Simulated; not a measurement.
MnAu:

```
Au Mn
1.0
     3.18872    0.00000    0.00000
     0.00000    3.18872    0.00000
     0.00000    0.00000    3.30986
Au Mn
1 1
Cartesian
  0.0000 0.0000 0.0000
  1.5944 1.5944 1.6549
```

The cell comes from a database or a generator and needn't be the stable form of this composition.

Base run:

- Program: an electronic-structure code
- Functional: LDA
- Potentials or basis: all-electron LAPW, scalar-relativistic
- Cutoff: 248 eV (chosen from the basis error)
- Basis error allowed: 0.001 eV/atom
- k mesh: 8 × 8 × 8
- Occupations: fermi-dirac, width 0.05 eV
- Spin: collinear spin, ferromagnetic start
- Starting moments: [0.0, 4.0] μB

Its results: pressure -13.2 GPa; net moment 4.02 μB per cell; site moments Au +0.07; Mn +3.89 μB.

The run is repeated on the same cell with these changes: functional from LDA to PBEsol. What comes out?

Pressure -7.8 GPa; net moment 4.11 μB per cell; site moments Au +0.07; Mn +3.99 μB.

PBEsol binds less tightly than LDA, so the same cell stands under more pressure.

Wall times with 2 atoms in the input: PBEsol band structure, 1.9 min; LDA band structure, 2 min. They ran on 2 threads of Intel Xeon at 2.5 GHz (Skylake/Cascade Lake). The times give a sense of scale, and aren't a controlled comparison. The hosts were shared, and the program was a development build.
